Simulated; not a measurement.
# What is wrong with this input? (BaAlSi)

The input below was meant for crystalline BaAlSi, with PBE, plane waves and PAW.

```yaml
crystal:
  lattice:
    - [4.307614419, 0.0, 0.0]
    - [-2.1538072095, 3.7305035166, 0.0]
    - [0.0, 0.0, 5.22585497]
  atoms:
    - { symbol: Ba, position: [0.0, 0.0, 0.0] }
    - { symbol: Al, position: [0.6666666667, 0.3333333333, 0.5], spin: 2.0 }
    - { symbol: Si, position: [0.3333333333, 0.6666666667, 0.5] }
basis:
  ecutwfc: 420
kpoints:
  mp_grid: { grid: [12, 12, 8] }
hamiltonian:
  xc: pbe
scf:
  occupations: { method: gaussian, width: 0.1 }
output:
  forces: true
  stress: true
  eigenvalues: true
  populations: true
magnetization:
  spin_polarized: false
```

From the log:

```text
Error: inconsistent input (magnetization.spin_polarized): false but per-atom `spin:`, `per_species`, `initial_magnetization`, `magnetic_field`, or `spin_locking` is set
```

Task: Which fault does the input hold?
A. A Hubbard U on a shell that the atom lacks
B. Fixed occupations on a metal
C. Cartesian positions typed as fractional ones
D. Starting moments without spin polarisation
E. No empty bands beside a smearing

Result: D. Moments need two spin channels. The cure is the moments removed, as this run is meant to be without spin (a magnetic crystal would need spin polarisation switched on instead).

The change to the input:

```diff
 crystal:
   atoms:
-    - { symbol: Al, position: [0.6666666667, 0.3333333333, 0.5], spin: 2.0 }
+    - { symbol: Al, position: [0.66666667, 0.33333333, 0.5] }
-magnetization:
-  spin_polarized: false
```

Result of the mended run: no gap, a pressure of -0.15 GPa.